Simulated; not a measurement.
**YPd3: levels along high-symmetry lines**

```
Y Pd
1.0
     4.06800    0.00000    0.00000
     0.00000    4.06800    0.00000
     0.00000    0.00000    4.06800
Y Pd
1 3
Direct
  0.00000 0.00000 0.00000
  0.00000 0.50000 0.50000
  0.50000 0.00000 0.50000
  0.50000 0.50000 0.00000
```

Atom numbers follow the list: Y1, Pd2, Pd3, Pd4.

The geometry is COD entry 1522384, unchecked; take it as a test cell.

Spin polarisation is left out, and whether a magnetic state lies lower isn't shown here.

Computed with DFT, LDA, all-electron LAPW, scalar-relativistic.

The runs use a Γ-centred 8×8×8 k mesh, Fermi–Dirac smearing of 0.05 eV, basis error target 1 meV/atom, no spin polarisation.

Points in fractions of the reciprocal vectors of this cell: Γ (0, 0, 0), X (0, 0.5, 0), M (0.5, 0.5, 0), R (0.5, 0.5, 0.5). The path runs Γ–X–M–Γ–R–X–R–M. Energies are in eV from the Fermi level; (×n) counts levels within 4 meV of each other, which need not be degenerate by symmetry.

(1) Is there a gap?

(2) List the levels between -8 and 5.5 eV at the symmetry points.

## Answers

(1) none: with an odd electron count and no spin polarisation the bands can't all be full, a metal in this set-up (in compounds, spin order or a distortion in a larger cell can open a gap).

(2) 
Γ: -6.31, -4.77 (×2), -4.47, -4.33 (×3), -2.24 (×3), -0.94 (×2), -0.41, 0.03 (×3), 3.62 (×3), 3.77 (×2)
X: -4.28, -4.00, -3.70, -3.68, -3.57, -3.03, -2.90 (×2), -2.61 (×2), -1.70, -1.59 (×2), -1.55, -1.42, -0.80, 0.03, 2.32 (×2), 2.99, 4.44
M: -3.44 (×2), -3.18, -3.07, -2.80, -2.79, -2.66 (×2), -2.62 (×2), -2.38, -2.00, -1.77 (×2), -1.55, -1.27, -0.72, 2.11 (×2), 3.13 (×2), 4.55
R: -4.62 (×3), -4.28, -2.78 (×3), -2.11 (×3), -1.90 (×2), -0.29 (×3), 0.80, 1.91 (×3), 2.79 (×3)

Cost: the run behind this (4 atoms in its input) took 92 s on one thread of Arm Neoverse V1, with a peak memory of 0.51 GiB. Launch command: `dft run input.yaml --threads 1 --pin off --max-ram 4096MiB --backend cpu --events-out ev --progress --plain --runs-dir out`. The host was shared, and the program was a development build.
